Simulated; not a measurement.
# Al2Cu: what changed settings do, part 2 of 2

Aim: change settings of a sound input for Al2Cu at random, sound and unsound, see how each run ends, and step back from each failure until it runs.

DFT PBE, scalar-relativistic, plane waves, PAW for the reference; the trials change it, as their inputs show. The steps go on from the part before.

These settings were drawn at random to show what each does; none of the numbers is a converged property of the crystal.

The input of step 2, to which the differences refer:

```yaml
crystal:
  lattice:
    - [4.105182, 0.0, 0.0]
    - [0.0, 4.105182, 0.0]
    - [0.0, 0.0, 2.891313]
  atoms:
    - { symbol: Al, position: [0.5, 0.0, 0.5] }
    - { symbol: Al, position: [0.0, 0.5, 0.5] }
    - { symbol: Cu, position: [0.0, 0.0, 0.0] }
basis:
  ecutwfc: 420
kpoints:
  mp_grid: { grid: [4, 4, 6] }
hamiltonian:
  xc: pbe
scf:
  occupations: { method: gaussian, width: 0.1 }
output:
  forces: true
  stress: true
  eigenvalues: true
```

## (7) Trial 5

input.yaml, as its differences from that of step 2:

```diff
@@ -11,2 +11,3 @@
   ecutwfc: 420
+  ecutrho_ratio: 5
 kpoints:
@@ -15,4 +16,6 @@
   xc: pbe
+  dispersion: d3bjatm
 scf:
-  occupations: { method: gaussian, width: 0.1 }
+  occupations: { method: fermi_dirac, width: 0.02 }
+  n_extra_bands: 5
 output:
@@ -21 +24,3 @@
   eigenvalues: true
+magnetization:
+  spin_polarized: true
```

The run is started by

```
$ dft run input.yaml --threads 1 --pin off --max-ram 1331MiB --backend cpu --events-out ev --progress --plain --runs-dir out
```

Standard output, cut to the lines that bear on the results:

```text
Warning: RAYON_NUM_THREADS=1 ignored (pool sized by the plan → 1); use --threads N
scf.n_extra_bands = 5 over 13 filled bands (N_el = 25.0): the run solves 18 bands
[...]
Pseudopotentials: kind: paw
Pseudopotential: Al, paw, valence charge 3, recommended cutoff 420 eV (normal), Al.paw
Pseudopotential: Cu, paw, valence charge 19, recommended cutoff 420 eV (normal), Cu.paw
Functional definition: PBE
[...]
Crystal: 3 atoms, lattice volume = 48.726 Å³
Basis set: ecut = 420 eV, 945 PW (Γ), exchange–correlation on 64×64×48 points (8 copies of the dense FFT grid, shifted against one another)
Bands: 18, of which v1, the nominal top of the filled ones, is band 13 counted from 1 (12 counted from 0)
Symmetry: 16 space group operations
Space group: P4/mmm (ITA 123), of the structure as read, at distance tolerance 3.7e-5 Å
k-points: 24 of 96
[...]
Absolute magnetization: 0.0000 μB (∫|ρ↑−ρ↓|)
Spin contamination: 0.0000 ħ² per cell (⟨S²⟩ above its minimum at these occupations)
Per-site moments (μB) at R_I (Å): [(0.0, 1.035617584793804), (0.0, 1.035617584793804), (0.0, 1.035617584793804)]
Free energy (F): -7701.258068 eV
[...]
E sigma→0 (E₀):  -7701.257671 eV
Entropy (-TS):   -0.000793 eV (-0.264 meV/atom)
Fermi energy:    9.272784 eV
[...]
--- Forces (eV/Å), atoms counted from 1 ---
  atom   1  Al    -0.00000000     0.00000000     0.00000000
  atom   2  Al     0.00000000    -0.00000000     0.00000000
  atom   3  Cu     0.00000000     0.00000000     0.00000000
[...]
--- Stress (GPa, compression-positive) ---
       -3.937695       0.000000       0.000000
        0.000000      -3.937695       0.000000
        0.000000       0.000000      -0.525699
  P = ⅓ Tr σ = -2.8004 GPa (-28.004 kbar)
--- Band table (eV; the first three rows and the last of 48) ---
  k-point 0 ↑: bands = ["-104.7151", "-62.0792", "-62.0792", "-62.0468", "-1.1964", "3.9421", "4.4736", "5.1195", "5.3254", "5.3254", "6.9609", "6.9609", "9.2545", "10.2337", "15.2808", "15.5032", "15.5032", "16.3469"]
[...]
```

Wall time 5.6 s (1 thread of an x86-64 CPU, shared host); peak memory 0.33 GiB.

The run converges in 14 SCF iterations on 24 irreducible k-points: pressure -2.80 GPa, no gap on the mesh, cell moment 0.00 μB. It warns that no starting moments were given.

## (8) Trial 6

input.yaml

```yaml
crystal:
  lattice:
    - [4.105182, 0.0, 0.0]
    - [0.0, 4.105182, 0.0]
    - [0.0, 0.0, 2.891313]
  atoms:
    - { symbol: Al, position: [0.5, 0.0, 0.5] }
    - { symbol: Al, position: [0.0, 0.5, 0.5] }
    - { symbol: Cu, position: [0.0, 0.0, 0.0] }
basis: {}
kpoints:
  mp_grid: { kspacing: 1.3 }
hamiltonian:
  xc: pbe
scf:
  occupations: { method: tetrahedron_uncorrected }
  n_extra_bands: 5
output:
  forces: true
  stress: true
  eigenvalues: true
magnetization:
  spin_polarized: true
```

The run is started by

```
$ dft run input.yaml --threads 1 --pin off --max-ram 1331MiB --backend cpu --events-out ev --progress --plain --runs-dir out
```

Standard output, cut to the lines that bear on the results:

```text
Warning: RAYON_NUM_THREADS=1 ignored (pool sized by the plan → 1); use --threads N
scf.n_extra_bands = 5 over 13 filled bands (N_el = 25.0): the run solves 18 bands
[...]
Pseudopotentials: kind: paw
Pseudopotential: Al, paw, valence charge 3, recommended cutoff 420 eV (normal), Al.paw
Pseudopotential: Cu, paw, valence charge 19, recommended cutoff 420 eV (normal), Cu.paw
Functional definition: PBE
[...]
Crystal: 3 atoms, lattice volume = 48.726 Å³
Basis set: ecut = 420 eV, 945 PW (Γ), exchange–correlation on 60×60×40 points (8 copies of the dense FFT grid, shifted against one another)
Bands: 18, of which v1, the nominal top of the filled ones, is band 13 counted from 1 (12 counted from 0)
Symmetry: 16 space group operations
Space group: P4/mmm (ITA 123), of the structure as read, at distance tolerance 3.7e-5 Å
k-points: 6 of 8
[...]
Absolute magnetization: 0.0000 μB (∫|ρ↑−ρ↓|)
Spin contamination: 0.0000 ħ² per cell (⟨S²⟩ above its minimum at these occupations)
Per-site moments (μB) at R_I (Å): [(0.0, 1.035617584793804), (0.0, 1.035617584793804), (0.0, 1.035617584793804)]
Free energy (F): -7699.290724 eV
[...]
E sigma→0 (E₀):  -7699.290724 eV
Entropy (-TS):   -0.360671 eV (-120.224 meV/atom)
Fermi energy:    9.122408 eV
[...]
--- Forces (eV/Å), atoms counted from 1 ---
  atom   1  Al    -0.00000000     0.00000000     0.00000000
  atom   2  Al    -0.00000000    -0.00000000     0.00000000
  atom   3  Cu     0.00000000    -0.00000000     0.00000000
[...]
--- Stress (GPa, compression-positive) ---
        2.176651       0.000000       0.000000
        0.000000       2.176651       0.000000
        0.000000       0.000000       2.324751
  P = ⅓ Tr σ = 2.2260 GPa (22.260 kbar)
--- Band table (eV; the first three rows and the last of 12) ---
  k-point 0 ↑: bands = ["-105.0557", "-62.4103", "-62.3863", "-62.3863", "-1.1568", "3.8300", "4.2503", "4.8980", "5.0557", "5.0557", "6.9910", "6.9910", "9.2187", "10.1504", "15.3270", "15.5143", "15.5143", "16.3253"]
[...]
```

Run time: 2.6 s. Hardware: 1 thread of an x86-64 CPU, shared host; peak memory 0.29 GiB.

The run converges in 14 SCF iterations on 6 irreducible k-points: energy 317 meV per atom above the reference, pressure 2.23 GPa, no gap on the mesh, cell moment 0.00 μB. It warns that no starting moments were given.

## (9) Trial 7

input.yaml

```yaml
crystal:
  lattice:
    - [4.105182, 0.0, 0.0]
    - [0.0, 4.105182, 0.0]
    - [0.0, 0.0, 2.891313]
  atoms:
    - { symbol: Al, position: [0.602, 0.439, 1.323] }
    - { symbol: Al, position: [0.102, 0.939, 1.323] }
    - { symbol: Cu, position: [0.102, 0.439, 0.823] }
basis:
  ecutwfc: 620
  ecutrho_ratio: 0
kpoints:
  mp_grid: { kspacing: 0.77 }
hamiltonian:
  xc: pbe
  dispersion: d3bj
scf:
  occupations: { method: gaussian, width: 0.1 }
  max_iter: 65
output:
  forces: true
  stress: true
  eigenvalues: true
```

The run is started by

```
$ dft run input.yaml --threads 1 --pin off --max-ram 1331MiB --backend cpu --events-out ev --progress --plain --runs-dir out
```

Standard output:

```text
Error: invalid value for `basis.ecutrho_ratio`: must be in [1, 1024]; got 0
```

It took 0.2 s on 1 thread, shared host; peak memory 0.08 GiB.

The program refuses the input.

## (10) Trial 7, with the density cutoff set back

input.yaml, as its differences from that of step 9:

```diff
@@ -11,3 +11,2 @@
   ecutwfc: 620
-  ecutrho_ratio: 0
 kpoints:
```

The run is started by

```
$ dft run input.yaml --threads 1 --pin off --max-ram 1331MiB --backend cpu --events-out ev --progress --plain --runs-dir out
```

Standard output, cut to the lines that bear on the results:

```text
Warning: RAYON_NUM_THREADS=1 ignored (pool sized by the plan → 1); use --threads N
[...]
Pseudopotentials: kind: paw
Pseudopotential: Al, paw, valence charge 3, recommended cutoff 420 eV (normal), Al.paw
Pseudopotential: Cu, paw, valence charge 19, recommended cutoff 420 eV (normal), Cu.paw
Functional definition: PBE
[...]
Crystal: 3 atoms, lattice volume = 48.726 Å³
Basis set: ecut = 620 eV, 1719 PW (Γ), exchange–correlation on 72×72×48 points (8 copies of the dense FFT grid, shifted against one another)
Bands: 17, of which v1, the nominal top of the filled ones, is band 13 counted from 1 (12 counted from 0)
Symmetry: 16 space group operations
Space group: P4/mmm (ITA 123), of the structure as read, at distance tolerance 3.7e-5 Å
k-points: 6 of 12
[...]
SCF iter   1: F=—  HF=-7700.374019 eV  |F-HF|=—  |Δ(HF+E_count)|=         —  Δρ=9.30e-3  dr2=4.61e-2  ethr=1.77e-3  ⟨swp⟩=5.5  Hψ=519  notcnv=0
[...]
SCF iter   6: F=-7700.362270 eV  HF=-7700.362270 eV  |F-HF|=3.99e-10  |Δ(HF+E_count)|=   4.99e-8  Δρ=3.12e-6  dr2=2.51e-9  ethr=4.00e-10  ⟨swp⟩=5.7  Hψ=445  notcnv=0
[...]
SCF converged after 6 iterations
Free energy (F): -7700.362270 eV
[...]
E sigma→0 (E₀):  -7700.354693 eV
Entropy (-TS):   -0.015155 eV (-5.052 meV/atom)
Fermi energy:    9.626217 eV
[...]
--- Forces (eV/Å), atoms counted from 1 ---
  atom   1  Al    -0.00000000     0.00000000     0.00000000
  atom   2  Al    -0.00000000    -0.00000000     0.00000000
  atom   3  Cu     0.00000000     0.00000000     0.00000000
[...]
--- Stress (GPa, compression-positive) ---
       -3.933480       0.000000       0.000000
        0.000000      -3.933480       0.000000
        0.000000       0.000000       5.257593
  P = ⅓ Tr σ = -0.8698 GPa (-8.698 kbar)
--- Band table (eV; the first three rows and the last of 6) ---
  k-point 0: bands = ["-104.6221", "-61.9794", "-61.9794", "-61.9582", "-1.1441", "4.0347", "4.5874", "5.2249", "5.4305", "5.4305", "7.0028", "7.0028", "9.3048", "10.2212", "15.3289", "15.5062", "15.5062"]
[...]
```

Wall time 1.9 s (1 thread of an x86-64 CPU, shared host); peak memory 0.32 GiB.

The run converges in 6 SCF iterations on 6 irreducible k-points: pressure -0.87 GPa, no gap on the mesh.

## (11) Summary of the trials

What follows sums up all 2 parts.

```
trial                                                                                                                keys drawn  first outcome            set back  last run, energy against the reference (per atom)  its CPU time
    1                                                                                                           the occupations      converged                none                                           0.22 meV         2.2 s
    2                                                              the SCF limits, the occupations, the search for lower states      converged                none                                           0.19 meV           3 s
    3                                                                   the charge, the wavefunction cutoff, the density cutoff      converged                none                                                n/a          14 s
    4  the dispersion correction, the wavefunction cutoff, the k-points, the occupations, the density cutoff, the symmetry keys      converged                none                                                n/a         1.4 s
    5                         the band count, the dispersion correction, the occupations, the density cutoff, the spin settings      converged                none                                                n/a         5.6 s
    6                                 the band count, the wavefunction cutoff, the k-points, the occupations, the spin settings      converged                none                                            317 meV         2.5 s
    7                       the structure, the dispersion correction, the wavefunction cutoff, the k-points, the density cutoff        refused  the density cutoff                                                n/a         1.8 s
```

Of the 7 drawn inputs in this table 6 converged at once. Energies (at zero smearing) are compared only where functional, U, dispersion, potentials, charge, fields and number of atoms are the reference's. Settings here are deliberately varied, not converged.
